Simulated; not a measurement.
Run times of several calculations on BN with sulfur replacing N

BN with sulfur replacing N, neutral cell. Cell: 36 atoms, space group P-6m2, a = 7.495 Å, b = 7.495 Å, c = 6.636 Å, α = 90.00°, β = 90.00°, γ = 120.00°.

All runs are DFT with the program on 1 thread of Arm Neoverse N1 (aarch64; 8 cores open to the job, memory cap 3.0 GiB, no GPU), a shared host.

Problem. Rank the runs by wall time, shortest first.
A. single point at relaxed positions, r2SCAN, collinear spin, 500 eV, 3×3×3 k-points, smearing 0.01 eV
B. single point, PBE, collinear spin, 420 eV, 3×3×3 k-points, smearing 0.01 eV
C. relaxation of the ions, PBE, collinear spin, 420 eV, 3×3×3 k-points, smearing 0.01 eV

Solution. B (3 min, 0.8 GiB), C (6.4 min, 0.93 GiB), A (9 min, 1.5 GiB).
